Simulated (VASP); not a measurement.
Crystal: CuCl.

```
Cu Cl
1.0
     3.91000    0.00000    0.00000
    -1.95500    3.38616    0.00000
     0.00000    0.00000    6.42000
Cu Cl
2 2
Cartesian
  1.9550 1.1287 3.2100
  0.0000 2.2574 0.0000
  1.9550 1.1287 5.6817
  0.0000 2.2574 2.4717
```

Base run:

```yaml
Program: VASP 6.6.1
Functional: HSE03
Potentials_or_basis: VASP PAW PBE potentials, release 64 (Cu, Cl)
Cutoff: 520 eV
k_mesh: 6 × 6 × 4
Occupations: gaussian, width 0.02 eV
Spin: no spin polarisation
```

Its results: band gap on the k mesh 2.01 eV, direct; pressure -1.9 GPa; largest force 0.067 eV/Å.

The run is repeated on the same cell with these changes: functional from HSE03 to PBE0. What comes out?

Band gap on the k mesh 2.98 eV, direct; pressure -2.1 GPa; largest force 0.066 eV/Å.

Caveats: the PAW data sets were made with another functional, which shifts forces and pressure a little.

Wall times with 4 atoms in the input: PBE0 band structure, 44 min; HSE03 band structure, 47 min. They ran on 4 MPI ranks of Intel Xeon 6975P-C (Granite Rapids). The times give a sense of scale, and aren't a controlled comparison. The hosts were shared, so the times are rough.
